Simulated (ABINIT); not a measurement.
## TiNb: single point with PBEsol

The system is TiNb.

```
Nb Ti
1.0
     1.64100   -2.31805    0.00000
     1.64100    2.31805    0.00000
     0.00000    0.00000    4.64595
Nb Ti
1 1
Direct
  0.00000 0.00000 0.00000
  0.50000 0.50000 0.50000
```

The cell comes from a database or a generator and needn't be the stable form of this composition.

```yaml
Program: ABINIT 10.8.3 (patched build)
Task: single point
Functional: PBEsol
Potentials_or_basis: PseudoDojo NC SR PBEsol v0.4.1 standard
Cutoff: 1143 eV
k_mesh: 10 × 10 × 6
Occupations: fermi-dirac, width 0.05 eV
Spin: no spin polarisation
```

The pressure is -5.7 GPa and the band gap on the k mesh is none (metal or under the smearing width). The valence electrons inside the program's atomic spheres are Nb 9.46; Ti 9.52.

Stress tensor (GPa, compression positive):
```
-6.29  0.00  0.00
 0.00 -5.55  0.00
 0.00  0.00 -5.37
```

Levels at points of the mesh, in eV from the Fermi level:
| k point | band 8 | band 9 | band 10 | band 11 | band 12 | band 13 | band 14 | band 15 | band 16 | band 17 |
| --- | --- | --- | --- | --- | --- | --- | --- | --- | --- | --- |
| (0.00, 0.00, 0.00) | -29.55 | -5.95 | -3.18 | -1.18 | 0.73 | 0.74 | 0.75 | 1.68 | 2.76 | 2.82 |
| (0.50, 0.00, 0.00) | -29.69 | -2.57 | -1.63 | -1.53 | -0.78 | -0.42 | 0.23 | 2.47 | 3.08 | 3.09 |
| (0.50, 0.50, 0.00) | -30.01 | -3.53 | -2.96 | -2.56 | -0.99 | 1.64 | 2.91 | 3.41 | 4.18 | 4.62 |
| (0.00, 0.00, 0.50) | -29.55 | -4.22 | -3.83 | -0.76 | -0.23 | 0.17 | 0.49 | 2.32 | 2.46 | 2.84 |
| (0.50, 0.00, 0.50) | -29.68 | -3.34 | -3.06 | -1.24 | -0.67 | 1.31 | 2.08 | 2.78 | 2.88 | 3.60 |
| (0.50, 0.50, 0.50) | -30.06 | -2.89 | -2.05 | -1.48 | -0.79 | 0.84 | 1.19 | 1.72 | 1.96 | 4.02 |

It took 4.1 min on 1 thread of Arm Neoverse V1, on a shared host, peak memory 0.16 GiB.
